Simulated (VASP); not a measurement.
# SnS (Fm-3m) in VASP: notebook, part 3 of 3

VASP 6.6.1.

## 5. Relaxation of cell and atoms, PBE

This run uses another cell than the first one, of 24.65 Å³/atom, 1.011 times its volume.

Input file INCAR:

```
ALGO = Normal
EDIFF = 1E-7
EDIFFG = -0.005
ENCUT = 300
GGA = PE
IBRION = 2
ISIF = 3
ISMEAR = 0
LASPH = T
LCHARG = F
LREAL = F
LWAVE = F
NELM = 80
NSW = 90
PREC = Accurate
SIGMA = 0.03
```

Input file KPOINTS:

```
k-points
0
Gamma
  5 5 5
```

Input file POSCAR:

```
SnS                                     
1.0
    0.0000000000      2.9105026896      2.9105026896
    2.9105026896     -0.0000000000      2.9105026896
    2.9105026896      2.9105026896      0.0000000000
  Sn              S             
     1     1
Direct
     0.5000000000000000    0.5000000000000000    0.5000000000000000
     0.0000000000000000    0.0000000000000000    0.0000000000000000
```

Potentials or basis: VASP PAW PBE potentials, release 64 (Sn, S).

Started as:

```sh
$ cat potpaw_PBE.64/Sn/POTCAR potpaw_PBE.64/S/POTCAR > POTCAR
$ mpirun -np 1 vasp_std > vasp.out
```

OUTCAR:

```text
EDIFF = 1E-7
   EDIFFG = -0.005
   ENCUT = 300
   GGA = PE
   IBRION = 2
   ISIF = 3
   ISMEAR = 0
   LASPH = T
   LREAL = F
   NELM = 80
   NSW = 90
   PREC = Accurate

 ion  position               nearest neighbor table
   1  0.500  0.500  0.500-   2 2.91   2 2.91   2 2.91   2 2.91   2 2.91   2 2.91
   2  0.000  0.000  0.000-   1 2.91   1 2.91   1 2.91   1 2.91   1 2.91   1 2.91

  LATTYP: Found a face centered cubic cell.
 ALAT       =     5.8210053792

  Lattice vectors:

 A1 = (   0.0000000000,   2.9105026896,   2.9105026896)
 A2 = (   2.9105026896,   0.0000000000,   2.9105026896)
 A3 = (   2.9105026896,   2.9105026896,   0.0000000000)

Analysis of symmetry for initial positions (statically):
=====================================================================
 Subroutine PRICEL returns:
 Original cell was already a primitive cell.

 Routine SETGRP: Setting up the symmetry group for a
 face centered cubic supercell.

 Subroutine GETGRP returns: Found 48 space group operations
 (whereof 48 operations were pure point group operations)
 out of a pool of 48 trial point group operations.

The static configuration has the point symmetry O_h .
[... 156 lines left out ...]
  band No.  band energies     occupation
      1      -8.9693      2.00000
      2       0.1067      2.00000
      3       2.4071      2.00000
      4       2.4071      2.00000
      5       2.4071      2.00000
      6       9.7435      0.00000
      7       9.7435      0.00000
      8       9.7435      0.00000
      9      10.9438      0.00000
[... 97 lines left out ...]
 k-point    10 :      -0.4000    0.4000    0.2000
  band No.  band energies     occupation
      1      -7.6620      2.00000
      2      -2.2349      2.00000
      3       0.3858      2.00000
      4       0.5578      2.00000
      5       3.6312      2.00000
      6       6.8522      0.00000
      7       9.0165      0.00000
      8       9.1723      0.00000
      9      11.7261      0.00000

------------------------ aborting loop because EDIFF is reached ----------------------------------------

  FORCE on cell =-STRESS in cart. coord.  units (eV):
  Direction    XX          YY          ZZ          XY          YZ          ZX
  --------------------------------------------------------------------------------------
  -------------------------------------------------------------------------------------
  Total        0.0040083      0.0040083      0.0040083      0.0000000      0.0000000     -0.0000000
  in kB        0.1302382      0.1302382      0.1302382      0.0000000      0.0000000     -0.0000000
  external PRESSURE =       0.1302382 kB  Pullay stress =       0.0000000 kB

 VOLUME and BASIS-vectors are now :
 -----------------------------------------------------------------------------
  energy-cutoff  :      300.00
  volume of cell :       49.31
      direct lattice vectors                 reciprocal lattice vectors
     0.000000000  2.910502690  2.910502690    -0.171791630  0.171791630  0.171791630
     2.910502690  0.000000000  2.910502690     0.171791630 -0.171791630  0.171791630
     2.910502690  2.910502690  0.000000000     0.171791630  0.171791630 -0.171791630

 POSITION                                       TOTAL-FORCE (eV/Angst)
 -----------------------------------------------------------------------------------
      2.91050      2.91050      2.91050        -0.000000     -0.000000     -0.000000
      0.00000      0.00000      0.00000         0.000000      0.000000      0.000000
 -----------------------------------------------------------------------------------
    total drift:                                0.000000     -0.000000     -0.000000

  FREE ENERGIE OF THE ION-ELECTRON SYSTEM (eV)
  ---------------------------------------------------
  free  energy   TOTEN  =        -8.8192686051 eV

  energy  without entropy=       -8.8192686051  energy(sigma->0) =       -8.81926861

 reached required accuracy - stopping structural energy minimisation
```

OSZICAR:

```text
N       E                     dE             d eps       ncg     rms          rms(c)
DAV:   1     0.188604383472E+02    0.18860E+02   -0.27599E+03   180   0.560E+02
DAV:   2    -0.800778616567E+01   -0.26868E+02   -0.25860E+02   280   0.969E+01
DAV:   3    -0.914918651399E+01   -0.11414E+01   -0.11374E+01   192   0.226E+01
DAV:   4    -0.915797075522E+01   -0.87842E-02   -0.87828E-02   248   0.230E+00
DAV:   5    -0.915805038124E+01   -0.79626E-04   -0.79624E-04   198   0.195E-01    0.600E+00
DAV:   6    -0.881933786305E+01    0.33871E+00   -0.14645E+00   193   0.542E+00    0.401E+00
DAV:   7    -0.881785059705E+01    0.14873E-02   -0.11167E-01   204   0.193E+00    0.204E+00
DAV:   8    -0.881919113795E+01   -0.13405E-02   -0.11888E-02   220   0.726E-01    0.163E-01
DAV:   9    -0.881912009394E+01    0.71044E-04   -0.15926E-03   228   0.199E-01    0.599E-02
DAV:  10    -0.881926629113E+01   -0.14620E-03   -0.22209E-04   192   0.120E-01    0.102E-02
DAV:  11    -0.881926838195E+01   -0.20908E-05   -0.62004E-06   247   0.182E-02    0.426E-03
DAV:  12    -0.881926860227E+01   -0.22032E-06   -0.12432E-06   192   0.835E-03    0.535E-03
DAV:  13    -0.881926860513E+01   -0.28619E-08   -0.60758E-08   107   0.174E-03
   1 F= -.88192686E+01 E0= -.88192686E+01  d E =-.881927E+01
```

Run time: 2.7 s. Hardware: 1 thread of Intel Xeon Platinum 8488C (Sapphire Rapids), shared host; peak memory 0.13 GiB.

Results:

```
Free energy             : -8.8193 eV
Pressure after relaxing : 0.0 GPa
```

Final structure:
```
CELL_PARAMETERS angstrom
0.00000 2.91050 2.91050
2.91050 0.00000 2.91050
2.91050 2.91050 0.00000
ATOMIC_POSITIONS crystal
Sn 0.50000 0.50000 0.50000
S 0.00000 0.00000 0.00000
```

Caveat: the cutoff is under 1.25 times the usual one of these potentials, so pressure, stress and relaxed cells hold a basis-set (Pulay) error; the relaxation stopped at its first step, so nothing moved.
